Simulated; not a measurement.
**AlRh: the effect of functional**

The system is AlRh.

```
Rh Al
1.0
     2.93708    0.00000    0.00000
     0.00000    2.93708    0.00000
     0.00000    0.00000    2.93708
Rh Al
1 1
Direct
  0.50000 0.50000 0.50000
  0.00000 0.00000 0.00000
```

The cell comes from a database or a generator and needn't be the stable form of this composition.

The cell isn't the ideal one: volume scaled by 0.96.

Alike in all runs:

```yaml
Program: an electronic-structure code
Task: single point
Potentials_or_basis: all-electron LAPW, scalar-relativistic
Cutoff: 254 eV (chosen from the basis error)
Basis_error_allowed: 0.001 eV/atom
k_mesh: 9 × 9 × 9
Occupations: fermi-dirac, width 0.05 eV
Spin: no spin polarisation
```

```csv
functional,pressure (GPa)
LDA,2.7
PBEsol,8.1
r2SCAN,?
```

Question: What does the run with functional r2SCAN give?

Answer: Pressure 9.8 GPa.

Time and hardware: 3 timed runs behind this (inputs of 2 atoms) needed 6.2 to 12 s of wall time each, on one thread of Intel Xeon at 2.7 GHz. The hosts were shared, so the times are rough. The program was a development build.
